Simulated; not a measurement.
**MgO: two-dimensional strain map**

Theory: DFT LDA, scalar-relativistic, plane waves, PAW. The runs took a 420 eV cutoff, a Γ-centred 9×9×8 mesh and Gaussian smearing (0.05 eV). No spin polarisation. Energies are free energies at this smearing, counted from the undisturbed cell; pressure is positive in compression.

Zero of the scan (as given, not relaxed at this level; it stands at -9.4 GPa; this form isn't the usual structure):

```
CELL_PARAMETERS angstrom
2.93802 0.00000 0.00000
-1.46901 2.54440 0.00000
0.00000 0.00000 2.67968
ATOMIC_POSITIONS crystal
Mg 0.00000 0.00000 0.00000
O 0.33333 0.66667 0.50000
```

The cell is strained by p along both x and y and by q along z, fractional coordinates fixed. Points are written (p, q).

p was sampled at -0.030, -0.015, 0.000, 0.015, 0.030 and q at -0.030, -0.015, 0.000, 0.015, 0.030.

Where on the computed points is the energy highest, and how high?

At (0.030, 0.030): 81.6 meV/atom.

Away from (0, 0), which computed point is lowest?

(-0.030, -0.015): -18.1 meV/atom.

The map, in meV/atom:

```csv
p \ q,-0.030,-0.015,0.000,0.015,0.030
-0.030,-17.5,-18.1,-10.7,4.1,25.9
-0.015,-16.8,-18.0,-11.3,2.7,23.6
0.000,-4.0,-5.9,0.0,13.1,32.8
0.015,19.7,17.0,21.9,33.9,52.5
0.030,53.3,49.5,53.4,64.3,81.6
```

Run times: 25 of the runs behind this (LDA single point; inputs of 2 atoms) needed 1.4 to 2.6 s of wall time each (median 1.8 s), on one thread (processor not recorded). The program was a development build.
